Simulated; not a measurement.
Runs of the program on FeO2. The structure is trigonal, space group R-3m (No. 166). Conventional cell: a = 2.992 Å, b = 2.992 Å, c = 14.763 Å, α = 90.00°, β = 90.00°, γ = 120.00°. Fe (site symmetry -3m) is surrounded by 6 O at 1.98 Å. O (site symmetry 3m) is surrounded by 3 Fe at 1.98 Å. The cell comes from a database or a generator and needn't be the stable form of this composition.

| task | level | spin | U | fixed moment (μB) | k mesh | hubbard projectors | double counting | gap on the mesh (eV) | pressure (GPa) | moment (μB) | largest force (eV/Å) |
| --- | --- | --- | --- | --- | --- | --- | --- | --- | --- | --- | --- |
| single point | PBE | collinear, ferromagnetic start | - | 0.8 | 9 × 9 × 9 | - | - | - | -21.5 | 0.80 | (c) |
| projected density of states | PBEsol+U | collinear, ferromagnetic start | Fe d U = 4 eV | - | 10 × 10 × 10 | ortho-atomic (the default) | fll (the default) | none | -5.9 | 4.00 | 0.42 |
| single point | PBE | collinear, ferromagnetic start | - | 1.5 | 9 × 9 × 9 | - | - | - | -20.7 | 1.50 | (b) |
| single point | PBE | collinear, ferromagnetic start | - | 6.0 | 9 × 9 × 9 | - | - | - | 15.4 | 6.00 | 0.77 |
| single point | PBE | collinear, ferromagnetic start | - | 3.8 | 9 × 9 × 9 | - | - | - | -7.3 | 3.80 | 0.64 |
| projected density of states | PBEsol+U | collinear, ferromagnetic start | Fe d U = 8 eV | - | 10 × 10 × 10 | ortho-atomic (the default) | fll (the default) | none | 0.3 | 4.00 | 0.03 |
| projected density of states | PBEsol+U | collinear, ferromagnetic start | Fe d U = 6 eV | - | 10 × 10 × 10 | ortho-atomic (the default) | fll (the default) | none | -2.7 | 4.00 | 0.18 |
| single point | PBE | collinear, ferromagnetic start | - | 2.2 | 9 × 9 × 9 | - | - | - | -17.9 | 2.20 | 1.19 |
| projected density of states | PBEsol | collinear, ferromagnetic start | - | - | 10 × 10 × 10 | - | - | none | -24.6 | (a) | 1.64 |
| single point | PBE | collinear, ferromagnetic start | - | 3.0 | 9 × 9 × 9 | - | - | - | -12.4 | 3.00 | 1.00 |
| single point | PBE | collinear, program default start | - | 0.0 | 9 × 9 × 9 | - | - | - | -22.9 | 0.00 | 1.74 |
| single point | PBE | collinear, ferromagnetic start | - | 4.5 | 9 × 9 × 9 | - | - | - | -1.7 | 4.50 | 0.27 |

Alike in all rows: potentials or basis built-in PAW; cell as given; cutoff (eV) 420; smearing fermi-dirac 0.05 eV.

Problem. Estimate the missing entries.

Solution. (a) 2.00; (b) 1.49; (c) 1.59.

Caveats: a cell with one magnetic atom can't hold antiferromagnetic order, which such compounds often take (some runs); the total moment is fixed, so each spin has its own Fermi level (some runs); the thresholds are loose for stress (some runs); forces of over 1 eV/Å show positions far from the minimum, so gaps and moduli don't describe the material at rest (some runs); the PAW data sets come from PBE, with cores solved anew for the run's functional, which leaves a small shift of forces and pressure (some runs); the magnetic or orbital state may not be the lowest (some runs); semilocal functionals often make such compounds metallic where correlation or magnetic order opens a gap, which also shifts bond lengths (some runs).

A gap of «none» marks a metal or a gap under the smearing width.

Cost: 12 timed runs behind this (inputs of 3 atoms) needed 2.9 s to 2.4 min of wall time each (median 9.1 s), on 2 threads of Arm Neoverse V1 or Arm Neoverse V2. Launch command: `dft run input.yaml --threads 2 --pin off --max-ram 5632MiB --backend cpu --events-out ev --progress --plain --runs-dir out`. The hosts were shared, so the times are rough. The program was a development build.
